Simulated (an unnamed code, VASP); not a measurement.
# Cross-check of B47N48 (negative boron vacancy in hexagonal BN) between VASP and the unnamed code

One calculation is typed for both programs; each brings its own data sets. How far apart do they land? The cell is taken from a series of runs on this material, whose earlier steps may have relaxed, scaled, displaced or heated it; both programs get it as it stands.

Method: plane waves, with VASP 6.6.1 beside it; HSE06 with D3(BJ), in the unnamed code.

## (1) The structure

The cell holds 95 atoms: 47 B and 48 N. Cell: a = 8.683 Å, b = 8.683 Å, c = 13.229 Å, α = 90.0°, β = 90.0°, γ = 120.0°. It derives from BN (BN (P6_3/mmc)). Nearest the centre at fractional (0.500, 0.667, 0.375): N62 at 1.51 Å, N85 at 1.51 Å, N84 at 1.51 Å, B6 at 2.48 Å, B40 at 2.48 Å, B17 at 2.48 Å, B41 at 2.49 Å, B18 at 2.49 Å. The cell carries charge −1.

## (2) the unnamed code: single point, HSE06 with D3(BJ)

The unnamed code runs on its default PAW (the set named soft_2) files.

With cell and atoms fixed, the geometry can't cause a difference; cores, projectors, grids and the points listed under the comparison can.

File input.yaml:

```yaml
crystal:
  lattice:
    - [7.51928879, 4.34126341, 0.0]
    - [-7.51928879, 4.34126341, 0.0]
    - [0.0, 0.0, 13.22871456]
  atoms:
    - { symbol: B, position: [0.000174525, 0.333828103, 0.127721169] }
    - { symbol: B, position: [0.166832527, 0.167176126, 0.127720477] }
    - { symbol: B, position: [0.333347416, 0.000170617, 0.12771352] }
    - { symbol: B, position: [0.000243109, 0.167213937, 0.375104917] }
    - { symbol: B, position: [0.166861511, 0.000498501, 0.375134239] }
    - { symbol: B, position: [0.335349735, 0.336638341, 0.375148811] }
    - { symbol: "N", position: [0.000128361, 0.333967289, 0.375112216] }
    - { symbol: "N", position: [0.166993979, 0.167098068, 0.375115108] }
    - { symbol: "N", position: [0.333329846, 0.000367741, 0.375162014] }
    - { symbol: "N", position: [0.000102376, 0.167100488, 0.126775293] }
    - { symbol: "N", position: [0.166668503, 0.000333169, 0.126797734] }
    - { symbol: "N", position: [0.333396221, 0.33365003, 0.127150108] }
    - { symbol: B, position: [0.000216164, 0.33386797, 0.622581739] }
    - { symbol: B, position: [0.166870663, 0.167210438, 0.622579339] }
    - { symbol: B, position: [0.333377755, 0.000193382, 0.622583204] }
    - { symbol: B, position: [9.9892e-05, 0.167056189, 0.874945646] }
    - { symbol: B, position: [0.166787153, 0.000409224, 0.874947742] }
    - { symbol: B, position: [0.333460839, 0.333783683, 0.874940359] }
    - { symbol: "N", position: [0.000113217, 0.333734533, 0.87494146] }
    - { symbol: "N", position: [0.166778258, 0.16707031, 0.874948287] }
    - { symbol: "N", position: [0.333455393, 0.000418171, 0.874947683] }
    - { symbol: "N", position: [0.000139053, 0.167135711, 0.623523314] }
    - { symbol: "N", position: [0.166700292, 0.000364062, 0.623492663] }
    - { symbol: "N", position: [0.333432715, 0.33367985, 0.623164248] }
    - { symbol: B, position: [-0.000175136, 0.83365329, 0.127716107] }
    - { symbol: B, position: [0.16670961, 0.666997329, 0.127953263] }
    - { symbol: B, position: [0.333653317, 0.500653519, 0.128836493] }
    - { symbol: B, position: [0.000149831, 0.667169701, 0.375095651] }
    - { symbol: B, position: [0.1696672, 0.502322685, 0.375129362] }
    - { symbol: B, position: [0.334515609, 0.832013871, 0.375256809] }
    - { symbol: "N", position: [0.000263016, 0.834033483, 0.375111974] }
    - { symbol: "N", position: [0.165590559, 0.667168245, 0.37509492] }
    - { symbol: "N", position: [0.326108106, 0.49307963, 0.37517322] }
    - { symbol: "N", position: [-9.9408e-05, 0.666999748, 0.126770694] }
    - { symbol: "N", position: [0.166649168, 0.500394525, 0.127151446] }
    - { symbol: "N", position: [0.333257414, 0.833604312, 0.127146125] }
    - { symbol: B, position: [-0.000147374, 0.833685971, 0.622574439] }
    - { symbol: B, position: [0.166745566, 0.667032649, 0.622359347] }
    - { symbol: B, position: [0.333693816, 0.500688715, 0.621478111] }
    - { symbol: B, position: [0.000140954, 0.66707678, 0.874942853] }
    - { symbol: B, position: [0.166826442, 0.500417185, 0.874938382] }
    - { symbol: B, position: [0.333486266, 0.83373592, 0.874944964] }
    - { symbol: "N", position: [0.000126706, 0.833740922, 0.874951141] }
    - { symbol: "N", position: [0.166794355, 0.667075929, 0.874947915] }
    - { symbol: "N", position: [0.333444943, 0.500401467, 0.874944403] }
    - { symbol: "N", position: [-6.9086e-05, 0.667031309, 0.623518544] }
    - { symbol: "N", position: [0.166685827, 0.500428272, 0.623165056] }
    - { symbol: "N", position: [0.333284881, 0.833633474, 0.623174873] }
    - { symbol: B, position: [0.500000701, 0.333712513, 0.127950623] }
    - { symbol: B, position: [0.666654051, 0.166822003, 0.12771492] }
    - { symbol: B, position: [0.833292095, 0.000287525, 0.127953161] }
    - { symbol: B, position: [0.500196563, 0.167121636, 0.375144337] }
    - { symbol: B, position: [0.665875364, -0.002306255, 0.375244336] }
    - { symbol: B, position: [0.83352903, 0.333835769, 0.375117369] }
    - { symbol: "N", position: [0.500196678, 0.332563378, 0.375116591] }
    - { symbol: "N", position: [0.667062353, 0.16723473, 0.37514182] }
    - { symbol: "N", position: [0.834800689, 0.001772428, 0.375087235] }
    - { symbol: "N", position: [0.500000816, 0.166898633, 0.126763901] }
    - { symbol: "N", position: [0.666744765, 0.000347472, 0.12714814] }
    - { symbol: "N", position: [0.833332649, 0.333664695, 0.126794972] }
    - { symbol: B, position: [0.500034359, 0.33373825, 0.622353175] }
    - { symbol: B, position: [0.66669101, 0.166850579, 0.622584664] }
    - { symbol: B, position: [0.833324514, 0.000323597, 0.622357441] }
    - { symbol: B, position: [0.500120674, 0.167096745, 0.874943075] }
    - { symbol: B, position: [0.666754074, 0.000370315, 0.87494885] }
    - { symbol: B, position: [0.833453105, 0.333743574, 0.874937751] }
    - { symbol: "N", position: [0.500120131, 0.333751223, 0.874946351] }
    - { symbol: "N", position: [0.666784623, 0.167082918, 0.874945204] }
    - { symbol: "N", position: [0.833445762, 0.000402156, 0.874956302] }
    - { symbol: "N", position: [0.500034491, 0.16692676, 0.623521111] }
    - { symbol: "N", position: [0.666785278, 0.000384951, 0.623172943] }
    - { symbol: "N", position: [0.833369476, 0.333699511, 0.623495626] }
    - { symbol: B, position: [0.500000748, 0.833344851, 0.128809327] }
    - { symbol: B, position: [0.666348784, 0.667000692, 0.128836065] }
    - { symbol: B, position: [0.833168726, 0.500344208, 0.127718735] }
    - { symbol: B, position: [0.665043608, 0.501491902, 0.375125807] }
    - { symbol: B, position: [0.830720088, 0.832844637, 0.375123437] }
    - { symbol: "N", position: [0.50019601, 0.841246723, 0.375552327] }
    - { symbol: "N", position: [0.674266631, 0.667168116, 0.375147113] }
    - { symbol: "N", position: [0.833396782, 0.500302555, 0.375084812] }
    - { symbol: "N", position: [0.500000424, 0.667000785, 0.126756805] }
    - { symbol: "N", position: [0.666606, 0.500254283, 0.127149352] }
    - { symbol: "N", position: [0.833353031, 0.833745817, 0.127142156] }
    - { symbol: B, position: [0.500035519, 0.833373941, 0.621460102] }
    - { symbol: B, position: [0.666375454, 0.667030861, 0.62147279] }
    - { symbol: B, position: [0.833199063, 0.500376664, 0.622578894] }
    - { symbol: B, position: [0.500120231, 0.667076899, 0.874945093] }
    - { symbol: B, position: [0.666779818, 0.500443256, 0.874941749] }
    - { symbol: B, position: [0.833413949, 0.833710973, 0.874951452] }
    - { symbol: "N", position: [0.500120374, 0.833751724, 0.874956907] }
    - { symbol: "N", position: [0.666795398, 0.667076623, 0.87495216] }
    - { symbol: "N", position: [0.833462338, 0.500412596, 0.874940397] }
    - { symbol: "N", position: [0.500034751, 0.667029127, 0.623560987] }
    - { symbol: "N", position: [0.666638061, 0.500283722, 0.623160911] }
    - { symbol: "N", position: [0.833385198, 0.833779256, 0.623158869] }
total_charge: -1
basis:
  ecutwfc: 420
  xc_grid: 2
hamiltonian:
  xc: hse06
  dispersion: d3bj
kpoints:
  mp_grid: { grid: [1, 1, 1] }
magnetization:
  spin_polarized: true
  initial_magnetization: 2
  spin_locking: { lock_magnetization: hard }
scf:
  occupations: { method: fermi_dirac, width: 0.01 }
  max_iter: 120
  n_extra_bands: 20
  lower_state_search: "off"
output:
  forces: true
  eigenvalues: true
checkpoint:
  read: "../relax.run"
  write: "../ground.run"
  compress: false
  write_wavefunctions: true
  write_every: 100000
```

Started as:

```console
$ dft run input.yaml --threads 4 --pin off --max-ram 7536MiB --backend cpu --events-out ev --progress --plain --runs-dir out
```

Numbers of over 12 decimals in the logs are rounded to 6 here.

The log of the run:

```text
Warning: the band count 212 (scf.n_extra_bands) hosts the net moment |M| = 2.0000 μB (N_el = 382) but caps the reachable moment at 2·n_bands − N_el = 42.0000 μB, below the 287 bands that the automatic rule leaves for it — a moment growing past the seed, or the majority channel's smearing tail, pins there with fewer empty majority states than that count leaves; raise or omit scf.n_extra_bands unless the cap is intended
Warning: checkpoint.read: hamiltonian.xc differs: saved pbe, current hse06; the SCF iterates under this deck's functional from the saved state
scf.n_extra_bands = 20 over 192 filled bands (N_el = 382.0): the run solves 212 bands
exact exchange: scf.exx.singularity resolves to wigner_seitz, which cuts the screened interaction at the faces of the exchange supercell's Wigner-Seitz cell, so that each pair interacts once, at the shortest of its separations (the periodic images that this leaves out come, for a point-like exchange hole, to about 0.027 eV on a filled level). The cut falls within the interaction's reach, and what an exchange supercel [...]
Engine: dft, x86_64-unknown-linux-gnu
Pseudopotentials: kind: paw
Pseudopotential: B, paw, valence charge 3, recommended cutoff 420 eV (normal), B.paw
Pseudopotential: N, paw, valence charge 5, recommended cutoff 420 eV (normal), N.paw
Functional definition: HSE06
  parameter a = 0.25
  parameter omega = 0.11/bohr
  exchange = pbe_x - a*pbe_x_sr(omega) + a*exact_x_sr(omega)
  correlation = pbe_c
Crystal: 95 atoms, lattice volume = 863.656 Å³
Basis set: ecut = 420 eV, 16959 PW (Γ), exchange–correlation on 120×120×180 points (8 copies of the dense FFT grid, shifted against one another)
Bands: 212, of which v1, the nominal top of the filled ones, is band 191 counted from 1 (190 counted from 0)
Symmetry: 1 space group operations
Space group: P1 (ITA 1), of the structure as read, at distance tolerance 9.5e-5 Å
Magnetic group: BNS 1.1 (UNI 1), of the structure as read, at distance tolerance 9.5e-5 Å
k-points: 1
Non-local potential: B, projectors of the file, l = 0: 2, l = 1: 2, l = 2: 1
Non-local potential: N, projectors of the file, l = 0: 2, l = 1: 2, l = 2: 1
PAW form: soft (Blöchl's): semilocal exchange-correlation on the pseudo side does not see the compensation charge
PAW frozen core: B, regenerated for the run's functional, and the local potential with it (the file was generated under x = pbe(κ = 0.804, μ = 0.219515), c = pbe(β = 0.066725))
PAW frozen core: N, regenerated for the run's functional, and the local potential with it (the file was generated under x = pbe(κ = 0.804, μ = 0.219515), c = pbe(β = 0.066725))
PAW one-centre angular grid: B, 110 points (default); XC on 64 Gauss nodes
PAW one-centre angular grid: N, 110 points (default); XC on 64 Gauss nodes
Initial density: read from a saved state, or passed on in memory by an earlier SCF of this step, an earlier step, the calling program or the single point that the run made first
Starting moments: Σ|m| = 2 μB on 95 of 95 sites; this step starts from the density that it was given
Initial wavefunctions: pseudopotential atomic-orbital guess
Functional: x = pbe(κ = 0.804, μ = 0.219515), c = pbe(β = 0.066725), warm-up for x = pbe(κ = 0.804, μ = 0.219515) + 0.25 (exact − pbe) at short range (hse, ω = 0.207870 Å⁻¹), c = pbe(β = 0.066725); HSE06 as pw.x's `hse` composes it (authors' and Libxc's form: `xc: wpbeh`)
iter 1 solved again at ethr=3.14e-7 eV; its pass at ethr=1.00e-1 eV (dr2=1.20e-3 eV) is discarded
SCF iter   1: F=—  HF=-25873.876546 eV  |F-HF|=—  |Δ(HF+E_count)|=         —  Δρ=8.71e-5 (↑8.71e-5 ↓8.57e-5)  dr2=1.95e-4  dr2_m=1.94e-7  M=2.000 μB ∫|m|=2.199 μB  β_m=0.30  ethr=3.14e-7  ⟨swp⟩=9.0  Hψ=3725  notcnv=0
preconditioner: auto → none  [insulator: Δε(μ)=1.491 eV  Ē_g=11.635 eV  σ=0.010 eV  W_gap=1.00  n_scr=184 (ndim 8)  ℏωp=24.7 eV  f_vac=0.021  D(μ)=0.00/eV (n_scr^D=0)]
[...]
atom   9  N      0.02493111    -0.01111145     0.00084195
  atom  10  N      0.00009235    -0.00295412     0.00094806
  atom  11  N      0.00002180     0.00006870    -0.00257300
  atom  12  N      0.00165547    -0.00382710    -0.00063546
  atom  13  B     -0.00207810    -0.00055480    -0.00363263
  atom  14  B      0.00175094    -0.00055313    -0.00341406
  atom  15  B     -0.00168039    -0.00117373    -0.00362747
  atom  16  B     -0.00007323    -0.00029895     0.00052337
  atom  17  B     -0.00042667     0.00006780     0.00027095
  atom  18  B     -0.00163386     0.00091869     0.00096441
  atom  19  N     -0.00023822    -0.00001541     0.00051311
  atom  20  N      0.00039936    -0.00013098     0.00048852
  atom  21  N      0.00002247    -0.00013081     0.00058596
  atom  22  N      0.00013383    -0.00271185    -0.00147481
  atom  23  N      0.00020401     0.00000496     0.00188896
  atom  24  N      0.00108007    -0.00337771    -0.00058997
  atom  25  B     -0.00154673     0.00202862     0.00327844
  atom  26  B      0.00097501     0.00128327     0.00011808
  atom  27  B      0.00013725     0.01163911    -0.00451996
  atom  28  B     -0.04072952    -0.02434553    -0.00067038
  atom  29  B     -0.09014174    -0.09580057    -0.00057757
  atom  30  B     -0.12731978    -0.03044596    -0.00132380
  atom  31  N     -0.02257133    -0.01701347     0.00092272
  atom  32  N      0.08742397     0.05046957     0.00304444
[...]
atom  88  B     -0.00171278     0.00082104     0.00068794
  atom  89  B     -0.00003611    -0.00218401     0.00033474
  atom  90  N     -0.00129615     0.00057472     0.00017705
  atom  91  N      0.00095357     0.00066835     0.00035652
  atom  92  N      0.00007425    -0.00038341     0.00062465
  atom  93  N     -0.00046853     0.00032116     0.00490528
  atom  94  N      0.00335292     0.00039619    -0.00060723
  atom  95  N      0.00196188     0.00254772    -0.00054341
  max |Σ_I F_I| component: 1.47e-5 eV/Å
--- Band table (eV) ---
  k-point 0 ↑: bands = [... 187 lower, 3.9962, 4.3315, 4.3317, 4.5864, 4.5866, 9.2274, 9.2286, 9.2361, ... 17 higher]
  k-point 0 ↓: bands = [... 187 lower, 4.4341, 4.8333, 4.8334, 7.8841, 7.8843, 9.2267, 9.2280, 9.2369, ... 17 higher]
```

Wall time 3.2 min (4 threads of Intel Xeon Platinum 8488C (Sapphire Rapids), shared host); peak memory 2.3 GiB.

(Part 1 of 2 ends here.)

[Lines on the potential files, build, host, timing and source positions are cut from VASP's logs without a mark.]

[Logs are printed without paths, hosts, clocks, repeated set-up lines and the standing remarks that a program may print on its own settings, such as how far it seeks lower states.]

[Hosts, paths, dates, database ids (printed as entryN), source tags and the programs' standing remarks are cut or masked in the printed files.]

[VASP runs that did not converge can be left out without a line of their own.]
